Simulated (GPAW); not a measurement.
The system is LaS.

```
La S
1.0
     0.00000    2.92700    2.92700
     2.92700    0.00000    2.92700
     2.92700    2.92700    0.00000
La S
1 1
Direct
  0.00000 0.00000 0.00000
  0.50000 0.50000 0.50000
```

Base run:

```yaml
Program: GPAW 26.7.0
Functional: LDA
Potentials_or_basis: the program's PAW data sets (release 1.2.1) made for this functional
Cutoff: 800 eV
Basis: pw
k_mesh: 8 × 8 × 8
Occupations: fermi-dirac, width 0.05 eV
Spin: no spin polarisation
```

Its results: pressure -3.7 GPa.

Task: The run is repeated on the same cell with these changes: occupations from fermi-dirac, width 0.05 eV to improved-tetrahedron-method; hubbard terms from none to La f U = 6 eV. What comes out?

Result: Pressure -3.0 GPa.

Caveats: one-centre terms of the f shell are cut off; U without spin polarisation on a metal has little footing (some runs).

Not every run made on this cell is shown here.

Wall times with 2 atoms in the input: LDA+U single point, 31 s; LDA band structure, 91 s. They ran on one thread of Arm Neoverse V1. This isn't a like-for-like benchmark. The hosts were shared, so the times are rough.
